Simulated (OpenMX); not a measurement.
A run of OpenMX 3.8.5:

MoPt.dat

```
System.CurrrentDirectory             ./
System.Name                          MoPt
DATA.PATH                            ./DFT_DATA13
level.of.stdout                      1
level.of.fileout                     1
Species.Number                       2
<Definition.of.Atomic.Species
  Pt  Pt7.0-s3p2d2f1         Pt_PBE13
  Mo  Mo7.0-s3p2d2           Mo_PBE13
Definition.of.Atomic.Species>

Atoms.Number                         2
Atoms.SpeciesAndCoordinates.Unit     FRAC
<Atoms.SpeciesAndCoordinates
    1  Pt    0.3333333333    0.6666666667    0.5000000000   8.000  8.000
    2  Mo    0.6666666667    0.3333333333    0.0000000000   7.000  7.000
Atoms.SpeciesAndCoordinates>

Atoms.UnitVectors.Unit               Ang
<Atoms.UnitVectors
     2.7650452329    0.0000000000    0.0000000000
    -1.3825226164    2.3945994142    0.0000000000
     0.0000000000    0.0000000000    4.5270880000
Atoms.UnitVectors>

scf.XcType                           GGA-PBE
scf.SpinPolarization                 off
scf.ElectronicTemperature            580.226
scf.energycutoff                     400.0
scf.maxIter                          100
scf.EigenvalueSolver                 band
scf.Kgrid                            9 9 5
scf.Mixing.Type                      rmm-diisk
scf.Init.Mixing.Weight               0.05
scf.Min.Mixing.Weight                0.001
scf.Max.Mixing.Weight                0.3
scf.Mixing.History                   25
scf.Mixing.StartPulay                8
scf.criterion                        1.0e-8
scf.stress.tensor                    on
MD.Type                              nomd
```

Potentials or basis: OpenMX 2013 PBE set, Pt7.0-s3p2d2f1, Mo7.0-s3p2d2, grid cutoff 400 Ry.

The run is started by

```console
$ openmx MoPt.dat -nt 1 > MoPt.std
```

Hardware: 1 thread of AMD EPYC 9R45 96-Core Processor (Zen 5) (shared host).

How long does it take, and how much memory?

Wall time 110 s on 1 thread of AMD EPYC 9R45 96-Core Processor (Zen 5), with other jobs on the host, peak memory 0.84 GiB. Counts: k points 203, basis 45, scf iterations 18.
